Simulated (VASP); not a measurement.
# FeO2 (Cmcm) in VASP: reference runs, part 2 of 2

VASP 6.6.1. Earlier steps stand in the parts before.

## 3. Single point, PBE, collinear spin, ferromagnetic start (atoms moved at random, drawn with an rms of 0.05 Å)

File INCAR:

```
SYSTEM = FeO2
  PREC = Accurate
  ENCUT = 520
  EDIFF = 1E-7
  ISMEAR = -1
  SIGMA = 0.05
  LREAL = .FALSE.
  LASPH = .TRUE.
  NELM = 150
  ALGO = Normal
  ISIF = 2
  LWAVE = .FALSE.
  LCHARG = .TRUE.
  ISPIN = 2
  MAGMOM = 3 3 0 0 0 0
  LORBIT = 11
  LMAXMIX = 4
  GGA = PE
  LELF = .TRUE.
  LVHAR = .TRUE.
  NBANDS = 33
```

File KPOINTS:

```
regular mesh
0
G
  9 9 7
  0 0 0
```

File POSCAR:

```
FeO2
1.0
    1.5224340000     -5.5642900000      0.0000000000
    1.5224340000      5.5642900000      0.0000000000
    0.0000000000      0.0000000000      3.8973140000
Fe O
2 4
Direct
    0.6677380000      0.3523100000      0.2534350000
    0.3368140000      0.6647630000      0.7592240000
    0.0623330000      0.9647760000      0.2506630000
    0.9309520000      0.0320700000      0.7585690000
    0.2955510000      0.7127250000      0.2516410000
    0.7130920000      0.2981180000      0.7482880000
```

Potentials or basis: VASP PAW PBE potentials, release 64 (Fe, O).

On the command line:

```sh
> cat potpaw_PBE.64/Fe/POTCAR potpaw_PBE.64/O/POTCAR > POTCAR
> mpirun -np 1 vasp_std > vasp.out
```

OUTCAR:

```text
SYSTEM = FeO2
   PREC = Accurate
   ENCUT = 520
   EDIFF = 1E-7
   ISMEAR = -1
   LREAL = .FALSE.
   LASPH = .TRUE.
   NELM = 150
   ISIF = 2
   ISPIN = 2
   LORBIT = 11
   GGA = PE

 ion  position               nearest neighbor table
   1  0.668  0.352  0.253-   3 1.94   3 1.95   6 2.01   6 2.05   5 2.12   5 2.14
   2  0.337  0.665  0.759-   4 1.93   5 1.98   4 2.02   5 2.04   6 2.08   6 2.10
   3  0.062  0.965  0.251-   1 1.94   1 1.95
   4  0.931  0.032  0.759-   2 1.93   2 2.02
   5  0.296  0.713  0.252-   2 1.98   2 2.04   1 2.12   1 2.14
   6  0.713  0.298  0.748-   1 2.01   1 2.05   2 2.08   2 2.10

  LATTYP: Found a base centered orthorhombic cell.
 ALAT       =     3.0448680000
 B/A-ratio  =     3.6548645130
 C/A-ratio  =     1.2799615616

  Lattice vectors:

 A1 = (   1.5224340000,  -5.5642900000,   0.0000000000)
 A2 = (   1.5224340000,   5.5642900000,   0.0000000000)
 A3 = (   0.0000000000,   0.0000000000,   3.8973140000)

Analysis of symmetry for initial positions (statically):
=====================================================================
 Subroutine PRICEL returns:
 Original cell was already a primitive cell.

 Routine SETGRP: Setting up the symmetry group for a
 base centered orthorhombic supercell.

 Subroutine GETGRP returns: Found  1 space group operations
 (whereof  1 operations were pure point group operations)
 out of a pool of  8 trial point group operations.

The static configuration has the point symmetry C_1 .

Analysis of symmetry for dynamics (positions and initial velocities):
=====================================================================
 Subroutine PRICEL returns:
 Original cell was already a primitive cell.

 Routine SETGRP: Setting up the symmetry group for a
 base centered orthorhombic supercell.

 Subroutine GETGRP returns: Found  1 space group operations
 (whereof  1 operations were pure point group operations)
 out of a pool of  8 trial point group operations.

The dynamic configuration has the point symmetry C_1 .

Analysis of structural, dynamic, and magnetic symmetry:
=====================================================================
 Subroutine PRICEL returns:
 Original cell was already a primitive cell.

 Routine SETGRP: Setting up the symmetry group for a
 base centered orthorhombic supercell.

 Subroutine GETGRP returns: Found  1 space group operations
 (whereof  1 operations were pure point group operations)
 out of a pool of  8 trial point group operations.

The overall configuration has the point symmetry C_1 .

 Subroutine INISYM returns: Found  1 space group operations
 (whereof  1 operations are pure point group operations),
 and found     1 'primitive' translations

----------------------------------------------------------------------------------------

                                     Primitive cell

  volume of cell :      66.0304

  direct lattice vectors                    reciprocal lattice vectors
     1.522434000 -5.564290000  0.000000000     0.328421462 -0.089858724  0.000000000
     1.522434000  5.564290000  0.000000000     0.328421462  0.089858724  0.000000000
     0.000000000  0.000000000  3.897314000     0.000000000  0.000000000  0.256586972

  length of vectors
     5.768806505  5.768806505  3.897314000     0.340492653  0.340492653  0.256586972

  position of ions in fractional coordinates (direct lattice)
     0.667738000  0.352310000  0.253435000
[... 94 lines left out ...]
   POTIM  = 0.5000    time-step for ionic-motion
   TEBEG  =    0.0;   TEEND  =   0.0 temperature during run
   PSTRESS=    0.0 pullay stress
   NELECT =      40.0000    total number of electrons
   NUPDOWN=      -1.0000    fix difference up-down
   EMIN   =  10.00;   EMAX   =-10.00  energy-range for DOS
   EFERMI =   0.00;   METHOD = LEGACY
   ISMEAR =    -1;   SIGMA  =   0.05  broadening in eV -4-tet -1-fermi 0-gaus
   EFERMI_NEDOS =   21; number of points for ismear=-14 and -15
   IALGO  =     38    algorithm
   IMIX   =      4    mixing-type and parameters
     AMIX     =   0.40;   BMIX     =  1.00
     AMIX_MAG =   1.60;   BMIX_MAG =  1.00
  volume/ion in A,a.u.               =      11.01        74.27
  Fermi-wavevector in a.u.,A,eV,Ry     =   1.385204  2.617655 26.106710  1.918789
  Thomas-Fermi vector in A             =   2.509636
   LORBIT       =     11    0 simple, 1 ext, 2 COOP (PROOUT), +10 PAW based schemes
   GGA     = PE    functional components
   LHFCALC =     F    Hartree Fock is set to
   AEXX    =    0.0000 exact exchange contribution
   IVDW    =     0    specifies the selected vdW correction
   LEPSILON=     F    determine dielectric tensor
   LRPA    =     F    only Hartree local field effects (RPA)
 spin polarized calculation
  energy-cutoff  :      520.00
  volume of cell :       66.03
 maximum number of plane-waves:      1804
 NGX is ok and might be reduce to    48
   NGX = 21   NGY = 21   NGZ = 15

 number of electron      40.0000003 magnetization       5.5799970

 Free energy of the ion-electron system (eV)
  ---------------------------------------------------
  ext. energy  EPLUGINS =         0.00000000
  ---------------------------------------------------
  free energy    TOTEN  =       -40.87856962 eV

  energy without entropy =      -40.81299630  energy(sigma->0) =      -40.84578296

 E-fermi :   2.4927     XC(G=0): -10.8706

 val. band max:        2.4910490002   @ k =  -0.4444   0.3333   0.2857
 cond. band min:       2.4928848057   @ k =   0.4444  -0.3333   0.2857
 fundamental gap:      0.0018358055
 Fermi energy:         2.4927324858

 spin component 1

 k-point     1 :       0.0000    0.0000    0.0000
  band No.  band energies     occupation
      1     -16.9837      1.00000
      2     -15.7006      1.00000
      3     -15.2835      1.00000
      4     -14.5330      1.00000
      5      -3.9758      1.00000
      6      -3.5077      1.00000
[... 829 lines left out ...]
     31      14.5494      0.00000
     32      15.1237      0.00000

 [... further k-points ...]

 spin component 2

 k-point     1 :       0.0000    0.0000    0.0000
  band No.  band energies     occupation
      1     -16.8968      1.00000
      2     -15.6361      1.00000
      3     -15.1957      1.00000
      4     -14.4841      1.00000
      5      -3.5563      1.00000
      6      -2.8158      1.00000
[... 829 lines left out ...]
     31      14.7971      0.00000
     32      15.5796      0.00000

 [... further k-points ...]

 [bands above 32 left out]

------------------------ aborting loop because EDIFF is reached ----------------------------------------

  FORCE on cell =-STRESS in cart. coord.  units (eV):
  Direction    XX          YY          ZZ          XY          YZ          ZX
  --------------------------------------------------------------------------------------
  -------------------------------------------------------------------------------------
  Total      -11.9115648     -7.1092028     -2.6041126      0.0377224      0.2229303     -0.0186128
  in kB     -289.0252436   -172.4995081    -63.1868520      0.9153066      5.4092366     -0.4516247
  external PRESSURE =    -174.9038679 kB  Pullay stress =       0.0000000 kB

 VOLUME and BASIS-vectors are now :
 -----------------------------------------------------------------------------
  energy-cutoff  :      520.00
  volume of cell :       66.03
      direct lattice vectors                 reciprocal lattice vectors
     1.522434000 -5.564290000  0.000000000     0.328421462 -0.089858724  0.000000000
     1.522434000  5.564290000  0.000000000     0.328421462  0.089858724  0.000000000
     0.000000000  0.000000000  3.897314000     0.000000000  0.000000000  0.256586972

 POSITION                                       TOTAL-FORCE (eV/Angst)
 -----------------------------------------------------------------------------------
      1.55296     -1.75513      0.98772        -0.036045      0.624957     -0.003292
      1.52483      1.82480      2.95893         0.195106     -1.064518     -0.171396
      1.56371      5.02145      0.97691         0.032730     -2.251836     -0.030731
      1.46614     -5.00164      2.95638        -0.130269      2.608064      0.036713
      1.53503      2.32128      0.98072        -0.037184      0.574022      0.044758
      1.53950     -2.30904      2.91631        -0.024338     -0.490689      0.123949
 -----------------------------------------------------------------------------------
    total drift:                               -0.000011      0.000551      0.000008

  FREE ENERGIE OF THE ION-ELECTRON SYSTEM (eV)
  ---------------------------------------------------
  free  energy   TOTEN  =       -40.8785696238 eV

  energy  without entropy=      -40.8129963050  energy(sigma->0) =      -40.84578296

 total charge

# of ion       s       p       d       tot
------------------------------------------
    1        0.362   0.504   5.956   6.822
    2        0.361   0.509   5.964   6.835
    3        1.607   3.211   0.000   4.818
    4        1.608   3.194   0.000   4.801
    5        1.579   3.343   0.000   4.922
    6        1.578   3.351   0.000   4.929
--------------------------------------------------
tot          7.095  14.112  11.920  33.127

 magnetization (x)

# of ion       s       p       d       tot
------------------------------------------
    1        0.024   0.033   2.723   2.780
    2        0.023   0.030   2.527   2.580
    3        0.007   0.032   0.000   0.039
    4        0.006  -0.011   0.000  -0.004
    5        0.015   0.003   0.000   0.018
    6        0.016   0.013   0.000   0.029
--------------------------------------------------
tot          0.092   0.100   5.250   5.442
```

Run time: 63 min. Hardware: 1 thread of Intel Xeon Platinum 8488C (Sapphire Rapids), shared host; peak memory 0.92 GiB.

Results:

```
Free energy                                           : -40.8786 eV
Pressure                                              : -17.5 GPa
Largest force                                         : 2.612 eV/Å
Band gap on the k mesh                                : none (metal or under the smearing width)
Net moment                                            : 5.58 μB per cell
Site moments                                          : Fe +2.78, +2.58; O +0.04, -0.00, +0.02, +0.03 μB
Valence electrons inside the program's atomic spheres : Fe 6.82, 6.83; O 4.82, 4.80, 4.92, 4.93
```

Forces in eV/Å, atoms in the order of the input:
```
Fe  -0.036  0.625 -0.003
Fe   0.195 -1.065 -0.171
O    0.033 -2.252 -0.031
O   -0.130  2.608  0.037
O   -0.037  0.574  0.045
O   -0.024 -0.491  0.124
```

Caveat: semilocal functionals often make such compounds metallic where correlation or magnetic order opens a gap, which also shifts bond lengths; only a ferromagnetic start was run, and an antiferromagnetic order may lie lower in energy.
